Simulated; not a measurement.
**CO on a GaAs(110) slab cut from the F-43m phase: a line through an energy map**

One line of a two-coordinate grid on CO on a GaAs(110) slab cut from the F-43m phase (6 atoms of substrate and one adsorbate in a 1 × 1 cell): position of O7 along the second surface vector, from above As6 is varied, at position of O7 along the first surface vector, from above As6 = 0.167.

Computed with an electronic-structure code (DFT PBE+D3(BJ), scalar-relativistic, plane waves, PAW, unless a step's input says otherwise).

1 further run of the same task is left out (set aside as unsound or not needed).

### 1 The starting structure

It takes space group P1 (No. 1, triclinic). The conventional cell has a = 4.014 Å, b = 5.676 Å, c = 23.335 Å, α = 90.00°, β = 90.00°, γ = 90.00°. Around Ga (site symmetry 1) lie 3 As at 2.46 to 2.55 Å. As (site symmetry 1) is surrounded by 3 Ga at 2.46 to 2.49 Å. Around Ga (site symmetry 1) lie 4 As at 2.48 to 2.51 Å. As (site symmetry 1) is surrounded by 4 Ga at 2.48 to 2.55 Å. Around Ga (site symmetry 1) lie 3 As at 2.46 to 2.48 Å. As (site symmetry 1) is surrounded by 3 Ga at 2.46 to 2.48 Å. O (site symmetry 1) has 1 C at 1.15 Å as nearest neighbours. Around C (site symmetry 1) lie 1 O at 1.15 Å.

Coordinates:

```
Ga As O C
1.0
     4.01370    0.00000    0.00000
     0.00000    5.67623    0.00000
     0.00000    0.00000   23.33527
Ga As O C
3 3 1 1
Cartesian
  2.0069 2.8381 4.0000
  0.0000 0.3711 6.2539
  2.0069 2.7783 7.5339
  0.0000 1.4191 4.0000
  2.0069 4.5990 5.8454
  0.0000 1.6391 8.3853
  0.6690 1.6391 11.5853
  0.6690 1.6391 12.7353
```

This is the geometry of the first run shown, built on a cell relaxed beforehand with the same method.

### 2 Plan of the line

Atoms count from 1 in the order of the input.

CO (O end down) is moved over the surface cell at a fixed height above a rigid substrate; the origin of the map has the adsorbate above As6; the height is held at 3.20 Å.

- position of O7 along the first surface vector, from above As6: 6 values from 0.000 to 0.833, periodic
- position of O7 along the second surface vector, from above As6: 6 values from 0.000 to 0.833, periodic

Nothing else is relaxed. Points are written as (first, second).

The two vectors of the plane (Å): (4.014, 0.000, 0.000); (0.000, 5.676, 0.000).

### 3 Grid point (1/6, 0/6) of the map's two axes

The cell repeats along c, and a dipole correction in the vacuum removes the field between the copies.

File input.yaml:

```yaml
crystal:
  lattice:
    - [4.0137031111, 0.0, 0.0]
    - [0.0, 5.6762333751, 0.0]
    - [0.0, 0.0, 23.3352699083]
  atoms:
    - { symbol: Ga, position: [0.5, 0.5, 0.1714143447] }
    - { symbol: As, position: [0.0, 0.25, 0.1714143447] }
    - { symbol: Ga, position: [0.0, 0.0653835255, 0.2680035048] }
    - { symbol: As, position: [0.5, 0.8102208698, 0.2504948966] }
    - { symbol: Ga, position: [0.5, 0.4894639609, 0.3228546357] }
    - { symbol: As, position: [0.0, 0.2887573198, 0.3593388866] }
    - { symbol: O, position: [0.1666666667, 0.2887573198, 0.4964703624] }
    - { symbol: C, position: [0.1666666667, 0.2887573198, 0.5457519865] }
basis:
  ecutwfc: 420
kpoints:
  mp_grid: { grid: [7, 5, 1] }
hamiltonian:
  xc: pbe
  pseudopotentials: { kind: paw, paw: { folder: soft_1 } }
  dispersion: d3bj
scf:
  occupations: { method: gaussian, width: 0.05 }
output:
  forces: true
  eigenvalues: true
efield:
  axis: 3
  dipole_correction: true
  ramp_width: 0.04
```

Started as:

```console
$ dft run input.yaml --threads 2 --pin off --max-ram 6144MiB --backend cpu --events-out ev --progress --plain --runs-dir out
```

The log of the run, cut to the lines that bear on the results:

```text
Warning: RAYON_NUM_THREADS=2 ignored (pool sized by the plan → 2); use --threads N
[...]
Pseudopotentials: kind: paw
Pseudopotential: Ga, paw, valence charge 13, recommended cutoff 420 eV (normal), <dir>
Pseudopotential: As, paw, valence charge 15, recommended cutoff 420 eV (normal), <dir>
Pseudopotential: O, paw, valence charge 6, recommended cutoff 420 eV (normal), <dir>
Pseudopotential: C, paw, valence charge 4, recommended cutoff 420 eV (normal), <dir>
Functional definition: PBE
[...]
Crystal: 8 atoms, lattice volume = 531.641 Å³
Basis set: ecut = 420 eV, 10439 PW (Γ), exchange–correlation on 54×80×320 points (8 copies of the dense FFT grid, shifted against one another)
Bands: 57, of which v1, the nominal top of the filled ones, is band 47 counted from 1 (46 counted from 0)
Symmetry: 1 space group operations
Space group: P1 (ITA 1), of the structure as read, at distance tolerance 8.1e-5 Å
k-points: 18 of 35 (time reversal used)
[...]
SCF iter   1: F=—  HF=-26736.926613 eV  |F-HF|=—  |Δ(HF+E_count)|=         —  Δρ=3.23e-2  dr2=5.62e0  ethr=3.10e-3  p=0.000 e·Å  D=1.28e-6 V/Å  ΔV_dip=-0.00 eV  dr2_dipole=1.93e-3  V_vac-E_F(+/−)=5.72/5.72 eV  ⟨swp⟩=7.4  Hψ=4362  notcnv=0  defer=1
[...]
SCF iter  11: F=-26735.367534 eV  HF=-26735.367534 eV  |F-HF|=6.39e-8  |Δ(HF+E_count)|=   1.41e-7  Δρ=2.40e-6  dr2=4.69e-8  ethr=1.06e-10  p=-0.045 e·Å  D=-1.54e-2 V/Å  ΔV_dip=0.36 eV  dr2_dipole=1.92e-11  V_vac-E_F(+/−)=4.80/4.44 eV  ⟨swp⟩=14.6  Hψ=5032  notcnv=0
[...]
SCF converged after 11 iterations
Free energy (F): -26735.367534 eV
[...]
E sigma→0 (E₀):  -26735.367534 eV
Fermi energy:    -0.955854 eV
Dipole field:    D = -0.015348 V/Å  (p = -0.045093 e·Å, saw-weighted, corrected)
Work function:   Φ+ = 4.7994 eV   Φ− = 4.4412 eV
Levels:          The Fermi level and band energies are counted from a zero that moves with the ramp; work functions are not
[...]
--- Forces (eV/Å), atoms counted from 1 ---
  atom   1  Ga    -0.00037865    -0.33087074     1.04002180
  atom   2  As     0.00127751     0.33336678    -1.05843890
  atom   3  Ga    -0.00581371     0.01354314     0.00408500
  atom   4  As    -0.00244035     0.00285841    -0.00027553
  atom   5  Ga     0.00736972    -0.01074652    -0.01360641
  atom   6  As    -0.04540581    -0.01758331    -0.10995711
  atom   7  O      0.05698319     0.01428507     1.65585221
  atom   8  C     -0.01159252    -0.00489083    -1.51765219
[...]
--- Band table (eV; the first three rows and the last of 18) ---
[...]
```

Run time: 24 s. Hardware: 2 threads of Intel Xeon Platinum 8488C (Sapphire Rapids), shared host; peak memory 0.99 GiB.

From the log: gap on the mesh 0.41 eV (a mesh can miss band crossings, so it may be none); dipole along +c -0.045 e·Å per cell.

### 4 The run at (1/6, 1/6) of the map's two axes

input.yaml: that of step 3 with these lines changed.

```diff
@@ -12,4 +12,4 @@
     - { symbol: As, position: [0.0, 0.2887573198, 0.3593388866] }
-    - { symbol: O, position: [0.1666666667, 0.2887573198, 0.4964703624] }
-    - { symbol: C, position: [0.1666666667, 0.2887573198, 0.5457519865] }
+    - { symbol: O, position: [0.1666666667, 0.4554239865, 0.4964703624] }
+    - { symbol: C, position: [0.1666666667, 0.4554239865, 0.5457519865] }
 basis:
```

Started as:

```console
$ dft run input.yaml --threads 2 --pin off --max-ram 6144MiB --backend cpu --events-out ev --progress --plain --runs-dir out
```

The log of the run, cut to the lines that bear on the results:

```text
[...]
SCF converged after 11 iterations
Free energy (F): -26735.393966 eV
[...]
E sigma→0 (E₀):  -26735.393966 eV
Fermi energy:    -0.974240 eV
Dipole field:    D = -0.017136 V/Å  (p = -0.050347 e·Å, saw-weighted, corrected)
Work function:   Φ+ = 4.8365 eV   Φ− = 4.4366 eV
Levels:          The Fermi level and band energies are counted from a zero that moves with the ramp; work functions are not
[...]
--- Forces (eV/Å), atoms counted from 1 ---
  atom   1  Ga    -0.00056181    -0.32732177     1.04372703
  atom   2  As     0.00114515     0.32895831    -1.05589166
  atom   3  Ga    -0.00598230     0.00806382     0.01316827
  atom   4  As    -0.00023765    -0.00305635    -0.00456682
  atom   5  Ga     0.00274436    -0.00584735     0.00246139
  atom   6  As    -0.02104946    -0.03517749    -0.05472199
  atom   7  O      0.02987786     0.04613490     1.58075572
  atom   8  C     -0.00593654    -0.01177450    -1.52490100
[...]
--- Band table (eV; the first three rows and the last of 18) ---
[...]
```

Run time: 24 s. Hardware: 2 threads of Intel Xeon Platinum 8488C (Sapphire Rapids), shared host; peak memory 0.98 GiB.

This gives gap on the mesh 0.41 eV (a mesh can miss band crossings, so it may be none); dipole along +c -0.050 e·Å per cell.

### 5 Grid point (1/6, 2/6) of the map's two axes

input.yaml: that of step 4 with these lines changed.

```diff
@@ -12,4 +12,4 @@
     - { symbol: As, position: [0.0, 0.2887573198, 0.3593388866] }
-    - { symbol: O, position: [0.1666666667, 0.4554239865, 0.4964703624] }
-    - { symbol: C, position: [0.1666666667, 0.4554239865, 0.5457519865] }
+    - { symbol: O, position: [0.1666666667, 0.6220906532, 0.4964703624] }
+    - { symbol: C, position: [0.1666666667, 0.6220906532, 0.5457519865] }
 basis:
@@ -27,2 +27,6 @@
   eigenvalues: true
+  write_density: true
+  write_potential: true
+  elf: true
+  volumetric_format: npy
 efield:
```

Started as:

```console
$ dft run input.yaml --threads 2 --pin off --max-ram 6144MiB --backend cpu --events-out ev --progress --plain --runs-dir out
```

The log of the run:

```text
[... 42 lines left out ...]
SCF 1 converged in 11 iterations: F = -26735.416095 eV  dr2 = 5.80e-8
WARN: The output density's exchange-correlation potential varies sharply where the density is thin. Do not read a vacuum level from v_tot or v_xc, or from such a field of the output density. On a cell that repeats whose density bears no net charge and no dipole along the vacuum's axis use v_es (v_loc + v_h of the components); under efield.dipole_correction with no amplitude use v_es + v_field, which holds any external_charges[].barrier, or the levels of the report's work_function block, which leave it out; under a non-zero efield.amplitude the vacuum is tilted and has no level; on a cell that repeats and bears such a dipole with no correction it is tilted too, and efield.dipole_correction with no amplitude gives each side of its ramp a level where efield: is served; in a cell that repeats whose density bears a net charge (total_charge, or a fill off its count) it is curved and has none; of a slab under crystal.periodic whose density bears no net charge use v_es, which has a level on each side, short of where the two are joined; of another it falls or rises all the way out and has none; of a slab beside external_charges read slab_vacuum_level instead, which it has where they leave it neutral. The grid or the basis barely resolves most such structure, and the values can differ between equally converged runs; as a rule a tighter scf.convergence.dr2_threshold does not remove it. Where the density itself ripples (under the LDA too) a higher basis.ecutwfc lessens it. The files hold the spikes' plane waves up to the density's cutoff. Files: v_tot_of_output_density and the like, and their columns of v_z.tsv (output.write_potential); v_xc_of_output_density and the like, and their columns of v_comp_z.tsv (output.write_potential_components). Measured: with its Gaussian average of σ = 0.25 Å subtracted twice, the exchange-correlation potential is over 0.1 eV at 2772 of the grid points where the equally averaged density (valence and model cores) is under 1e-3 e/Å³, and 1.64 eV at the most among them, at an averaged density of 9.7e-5 e/Å³. The input density's (outcome.potential() and, of a run that writes arrays, v_tot and v_xc) is over 0.1 eV, so measured, at 2771 points of its own thin density, 1.64 eV at the most. See output.write_potential in the manual, Limitations
SCF converged after 11 iterations
Free energy (F): -26735.416095 eV
Harris-Foulkes:  -26735.416095 eV  (|F-HF|=5.95e-8)
Internal energy: -26735.416095 eV  (E = F + TS)
E sigma→0 (E₀):  -26735.416095 eV
Fermi energy:    -1.004311 eV
Dipole field:    D = -0.020139 V/Å  (p = -0.059169 e·Å, saw-weighted, corrected)
Work function:   Φ+ = 4.9006 eV   Φ− = 4.4307 eV
Levels:          The Fermi level and band energies are counted from a zero that moves with the ramp; work functions are not
--- Per-component energies (eV) ---
  E_band       = -1821.637136
  E_kinetic    = 864.318301
  E_local      = -71996.858814  (includes V_loc(G=0)·N_el)
  E_nonlocal   = -1385.180753
  E_hartree    = 36409.737739
  E_xc         = -511.765726
  E_vxc        = -526.795121  (∫ρ·V_xc dr)
  E_paw        = -12268.603281  (= ΣΔE_a)
  E_vpaw       = -1593.358782  (= ΣTr[D̂ρ^β])
  E_aug_tail   = 0.000113  (compensation charges beyond the density's cutoff)
  E_efield     = 0.000596  (sawtooth field / dipole correction)
  E_vefield    = -3.249303  (∫n·V_field dr)
  E_ewald      = 22154.195991
  E_disp       = -1.260260  (pairwise vdW)
  E_smearing   = -0.000000  (= −TS)
  E_closure    = 0.000000  (closes the sum)
  Σ components = -26735.416095   (vs F -26735.416095, Δ=0.00e0)
--- Forces (eV/Å), atoms counted from 1 ---
  atom   1  Ga    -0.00028673    -0.32237268     1.04461364
  atom   2  As     0.00037426     0.32789051    -1.04905607
  atom   3  Ga    -0.00271356    -0.00293688     0.01795929
  atom   4  As     0.00029173    -0.00238928    -0.00676420
  atom   5  Ga    -0.00056596     0.00135204     0.01676860
  atom   6  As    -0.00290206    -0.01220212     0.00010537
  atom   7  O      0.00801418     0.01532941     1.51502442
  atom   8  C     -0.00221209    -0.00466435    -1.53862265
  max |Σ_I F_I| component: 2.84e-5 eV/Å
--- Band table (eV; the first three rows and the last of 18) ---
  k-point 0: bands = ["-36.4441", "-36.4338", "-36.4285", "-36.4144", "-36.4129", "-36.0267", "-36.0177", "-35.9928", "-35.9800", "-35.9707", "-35.9334", "-35.9324", "-35.8559", "-35.8440", "-35.8219", "-25.5159", "-16.1667", "-16.1119", "-16.0961", "-16.0698", "-16.0455", "-16.0305", "-16.0026", "-15.9786", "-15.9657", "-15.9439", "-15.8724", "-15.8194", "-15.8149", "-15.7808", "-15.7788", "-13.0818", "-11.8352", "-11.1527", "-10.6468", "-8.1502", "-8.0353", "-7.3310", "-5.6701", "-5.6397", "-4.6942", "-3.8662", "-3.1801", "-2.5300", "-2.0917", "-2.0590", "-1.2063", "-0.4551", "0.4117", "1.0910", "1.3314", "1.7040", "1.7439", "1.9782", "2.7595", "3.2319", "3.2646"]
  k-point 1: bands = ["-36.4441", "-36.4338", "-36.4285", "-36.4144", "-36.4129", "-36.0267", "-36.0177", "-35.9928", "-35.9800", "-35.9707", "-35.9334", "-35.9324", "-35.8559", "-35.8440", "-35.8219", "-25.5158", "-16.1681", "-16.1117", "-16.0967", "-16.0691", "-16.0453", "-16.0306", "-16.0017", "-15.9781", "-15.9648", "-15.9440", "-15.8745", "-15.8205", "-15.8154", "-15.7804", "-15.7785", "-12.9517", "-11.8247", "-11.4005", "-10.6474", "-8.1546", "-8.0351", "-7.1454", "-5.9188", "-5.6385", "-4.8396", "-3.4028", "-3.0428", "-2.5813", "-2.0763", "-1.9931", "-1.4607", "-0.1702", "0.3944", "1.0180", "1.2397", "1.5279", "1.7439", "1.8396", "2.5492", "3.3674", "3.5117"]
  k-point 2: bands = ["-36.4441", "-36.4338", "-36.4285", "-36.4144", "-36.4129", "-36.0267", "-36.0177", "-35.9928", "-35.9800", "-35.9707", "-35.9334", "-35.9324", "-35.8559", "-35.8440", "-35.8219", "-25.5158", "-16.1703", "-16.1113", "-16.0975", "-16.0681", "-16.0450", "-16.0307", "-16.0000", "-15.9772", "-15.9634", "-15.9442", "-15.8780", "-15.8222", "-15.8163", "-15.7797", "-15.7782", "-12.5937", "-12.0143", "-11.7179", "-10.6476", "-8.1616", "-8.0347", "-6.8172", "-6.2992", "-5.6272", "-4.9901", "-3.0540", "-2.6658", "-2.2594", "-2.0991", "-1.9611", "-1.7304", "-0.4577", "0.3938", "0.8868", "1.1422", "1.6232", "1.7430", "1.9807", "2.6358", "3.5876", "3.7815"]
  k-point 17: bands = ["-36.4439", "-36.4337", "-36.4289", "-36.4133", "-36.4132", "-36.0256", "-36.0180", "-35.9932", "-35.9799", "-35.9704", "-35.9328", "-35.9325", "-35.8558", "-35.8443", "-35.8215", "-25.5073", "-16.1505", "-16.0951", "-16.0907", "-16.0722", "-16.0639", "-16.0614", "-16.0304", "-15.9703", "-15.9679", "-15.9262", "-15.8613", "-15.8365", "-15.8028", "-15.7892", "-15.7720", "-11.8745", "-11.2850", "-10.9576", "-10.6149", "-8.2585", "-8.1245", "-7.3655", "-7.1373", "-6.7274", "-5.4428", "-4.2676", "-3.6046", "-3.4314", "-3.0101", "-2.4064", "-1.6950", "-0.7497", "0.4755", "0.9826", "1.0754", "1.4197", "1.6484", "2.1370", "2.7584", "3.6727", "4.2363"]
```

Run time: 27 s. Hardware: 2 threads of Intel Xeon Platinum 8488C (Sapphire Rapids), shared host; peak memory 0.99 GiB.

Read from this run: gap on the mesh 0.41 eV (a mesh can miss band crossings, so it may be none); dipole along +c -0.059 e·Å per cell.

Density in a lattice plane of the grid's cell (edges 5.68 and 23.34 Å, at 0.000 of the third edge), which holds As and Ga.

Values in e/Å³, 12 rows by 6 columns:
```
0.00 0.00 0.00 0.00 0.00 0.00
0.00 0.00 0.00 0.00 0.00 0.00
0.00 0.00 0.00 0.00 0.00 0.00
0.00 0.00 0.00 0.00 0.00 0.00
0.00 0.00 0.01 0.08 0.17 0.02
0.00 0.00 0.01 0.29 0.92 0.04
0.01 0.10 0.15 0.04 0.01 0.00
0.10 0.62 1.51 0.20 0.03 0.02
3.05 1.15 0.10 0.02 0.03 0.13
0.13 6.43 6.99 0.17 0.02 0.01
0.00 0.02 0.01 0.01 0.00 0.00
0.00 0.00 0.00 0.00 0.00 0.00
```
Columns run along the first of these edges and rows up along the second, over one cell in 6 and 12 even steps from the bottom left corner. Atoms in the plane (fractional): As at (0.25, 0.17), Ga at (0.07, 0.27), As at (0.29, 0.36).

ELF in the same plane.

Ten even steps from '0' (0.00) to '9' (0.97):
```
000000
000000
000000
000000
000000
000000
000452
005998
002775
000672
040040
688500
461610
234101
123002
365300
875400
684100
010000
000000
```
Columns run along the first of these edges and rows up along the second, over one cell in 6 and 20 even steps from the bottom left corner. Atoms in the plane (fractional): As at (0.25, 0.17), Ga at (0.07, 0.27), As at (0.29, 0.36).

Both are smooth fields of the valence electrons: close to the nuclei they are not physical.

Maxima of ELF outside the ion cores: 1.00 beside C, off the lines to its neighbours, 0.8 Å from C; 0.92 beside O, off the lines to its neighbours, 0.6 Å from O; 0.90 beside As, off the lines to its neighbours, 1.4 Å from As.

### 6 Grid point (1/6, 3/6) of the map's two axes

input.yaml: that of step 5 with these lines changed.

```diff
@@ -12,4 +12,4 @@
     - { symbol: As, position: [0.0, 0.2887573198, 0.3593388866] }
-    - { symbol: O, position: [0.1666666667, 0.6220906532, 0.4964703624] }
-    - { symbol: C, position: [0.1666666667, 0.6220906532, 0.5457519865] }
+    - { symbol: O, position: [0.1666666667, 0.7887573198, 0.4964703624] }
+    - { symbol: C, position: [0.1666666667, 0.7887573198, 0.5457519865] }
 basis:
@@ -27,6 +27,2 @@
   eigenvalues: true
-  write_density: true
-  write_potential: true
-  elf: true
-  volumetric_format: npy
 efield:
```

Started as:

```console
$ dft run input.yaml --threads 2 --pin off --max-ram 6144MiB --backend cpu --events-out ev --progress --plain --runs-dir out
```

The log of the run, cut to the lines that bear on the results:

```text
Warning: RAYON_NUM_THREADS=2 ignored (pool sized by the plan → 2); use --threads N
[...]
Pseudopotentials: kind: paw
Pseudopotential: Ga, paw, valence charge 13, recommended cutoff 420 eV (normal), <dir>
Pseudopotential: As, paw, valence charge 15, recommended cutoff 420 eV (normal), <dir>
Pseudopotential: O, paw, valence charge 6, recommended cutoff 420 eV (normal), <dir>
Pseudopotential: C, paw, valence charge 4, recommended cutoff 420 eV (normal), <dir>
Functional definition: PBE
[...]
Crystal: 8 atoms, lattice volume = 531.641 Å³
Basis set: ecut = 420 eV, 10439 PW (Γ), exchange–correlation on 54×80×320 points (8 copies of the dense FFT grid, shifted against one another)
Bands: 57, of which v1, the nominal top of the filled ones, is band 47 counted from 1 (46 counted from 0)
Symmetry: 1 space group operations
Space group: P1 (ITA 1), of the structure as read, at distance tolerance 8.1e-5 Å
[...]
SCF converged after 11 iterations
Free energy (F): -26735.417894 eV
[...]
E sigma→0 (E₀):  -26735.417894 eV
Fermi energy:    -1.022523 eV
Dipole field:    D = -0.022014 V/Å  (p = -0.064679 e·Å, saw-weighted, corrected)
Work function:   Φ+ = 4.9427 eV   Φ− = 4.4290 eV
Levels:          The Fermi level and band energies are counted from a zero that moves with the ramp; work functions are not
[...]
--- Forces (eV/Å), atoms counted from 1 ---
  atom   1  Ga    -0.00006165    -0.32083352     1.04335983
  atom   2  As     0.00005603     0.32921083    -1.04584917
  atom   3  Ga    -0.00066484    -0.00725368     0.01617776
  atom   4  As    -0.00014928     0.00027175    -0.00604947
  atom   5  Ga    -0.00065991     0.00530189     0.01741769
  atom   6  As    -0.00034892    -0.00218963     0.01606253
  atom   7  O      0.00344541    -0.00755143     1.50454859
  atom   8  C     -0.00161741     0.00305411    -1.54564379
[...]
--- Band table (eV; the first three rows and the last of 18) ---
[...]
```

Wall time 24 s (2 threads of Intel Xeon Platinum 8488C (Sapphire Rapids), shared host); peak memory 1 GiB.

This gives gap on the mesh 0.41 eV (a mesh can miss band crossings, so it may be none); dipole along +c -0.065 e·Å per cell.

### 7 A further run, with the input changed

input.yaml: that of step 6 with these lines changed.

```diff
@@ -23,3 +23,3 @@
 scf:
-  occupations: { method: gaussian, width: 0.05 }
+  max_iter: 80
 output:
```

Started as:

```console
$ dft run input.yaml --threads 2 --pin off --max-ram 6144MiB --backend cpu --events-out ev --progress --plain --runs-dir out
```

The log of the run:

```text
Error: YAML parse error: `scf.occupations.method` is required: fixed only where the cell keeps a band gap throughout the run, explicit beside scf.occupations.values (under evaluate: without them), else a smearing such as fermi_dirac (scf.occupations.width is optional; its entry in the input reference gives the default)
```

Run time: 0.02 s. Hardware: 2 threads of Intel Xeon Platinum 8488C (Sapphire Rapids), shared host; peak memory 0.031 GiB.

### 8 Diagnosis

The program refused the input before any cycle. The line that matters: «`scf.occupations.method` is required: fixed only where the cell keeps a band gap throughout the run, explicit beside scf.occupations.values (under evaluate: without them) ...»

The suspect setting: scf.occupations.method is missing; scf.occupations.width is missing. A required setting is missing, and the program won't guess it.

Fix: set scf.occupations.method to gaussian and scf.occupations.width to 0.05.

[end of part 1 of 2]
